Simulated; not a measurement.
The system is BiPt.

```
Bi Pt
1.0
     4.31500    0.00000    0.00000
    -2.15750    3.73690    0.00000
     0.00000    0.00000    5.49000
Bi Pt
2 2
Cartesian
  2.1575 1.2456 4.1175
  0.0000 2.4913 1.3725
  0.0000 0.0000 2.7450
  0.0000 0.0000 0.0000
```

Base run:

| Item | Value |
| --- | --- |
| Program | unnamed code |
| Functional | PBEsol |
| Potentials or basis | all-electron LAPW, scalar-relativistic |
| Cutoff | 277 eV |
| Density cutoff | 1107 eV |
| Basis error allowed | 0.001 eV/atom |
| k mesh | 7 × 7 × 5 |
| Occupations | fermi-dirac, width 0.05 eV |
| Spin | no spin polarisation |

Its results: pressure 2.6 GPa.

Q: The run is repeated on the same cell with these changes: functional from PBEsol to LDA; basis error allowed from 0.001 eV/atom to 0.002 eV/atom. What comes out?

A: Pressure -0.2 GPa.

Not every run made on this cell is shown here.

Of two timed runs behind this (inputs of 4 atoms), the shorter needed 25 s of wall time and the longer 84 s, on 2 threads of Arm Neoverse V2 or Intel Xeon at 2.5 GHz (Skylake/Cascade Lake). The hosts were shared with other jobs. The program was a development build.
